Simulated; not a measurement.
Optical constants of Hf3Si2

Computed with DFT PBE, scalar-relativistic, plane waves, PAW. Plane waves to 420 eV; Γ-centred k mesh 6×6×10; Fermi-Dirac smearing of 0.15 eV. No spin polarisation.

Relaxed structure:
```
Hf Si
1.0
     7.03329    0.00000    0.00000
     0.00000    7.03329    0.00000
     0.00000    0.00000    3.66952
Hf Si
6 4
Direct
  0.67324 0.82676 0.50000
  0.82676 0.32676 0.50000
  0.32676 0.17324 0.50000
  0.17324 0.67324 0.50000
  0.50000 0.50000 0.00000
  0.00000 0.00000 0.00000
  0.62408 0.12408 0.00000
  0.87592 0.62408 0.00000
  0.12408 0.37592 0.00000
  0.37592 0.87592 0.00000
```

In a metal these results depend on the k mesh and the smearing. Spin–orbit coupling is left out, which matters for heavy elements.

Independent-particle response (no local fields, no excitons) on a 8×8×16 mesh, broadened by 0.1 eV; the Drude term is undamped and its weight carries the smearing above, which sets much of it in a semimetal. The run couldn't bound its error over part or most of this range, so small peaks and near ties are unsure. Light polarised along y. ε₁ lacks the small share of bands above those solved.

Q: Tabulate n, κ, the reflectivity and the absorption coefficient against photon energy.

A:
```tsv
E (eV)	n	κ	R	α (10⁵ cm⁻¹)
0.3	3.88	8.67	0.84	2.64
0.8	4.31	4.94	0.67	4.01
1.3	3.92	3.27	0.55	4.31
1.8	3.24	3.05	0.53	5.57
2.3	3.05	2.55	0.47	5.94
2.8	3.10	2.20	0.43	6.26
3.3	3.13	2.38	0.45	7.97
3.8	2.92	2.57	0.47	9.89
4.3	2.38	2.28	0.43	9.94
4.8	2.61	2.50	0.46	12.15
5.3	2.24	2.30	0.43	12.33
5.8	2.37	2.42	0.45	14.22
6.3	2.23	2.38	0.45	15.20
6.8	1.91	2.80	0.53	19.29
7.3	1.63	2.68	0.54	19.81
7.8	1.10	2.62	0.61	20.69
8.3	1.01	2.31	0.57	19.41
8.8	0.87	2.07	0.55	18.43
9.3	0.96	2.09	0.53	19.70
```

Q: Where is the highest local maximum of ε₂ between 0.3 and 10 eV?

A: At 1.4 eV, where ε₂ = 26.2.

Cost: 1 run of about 41 core-minutes, on Intel Xeon Processor @ 2.70GHz (shared hosts).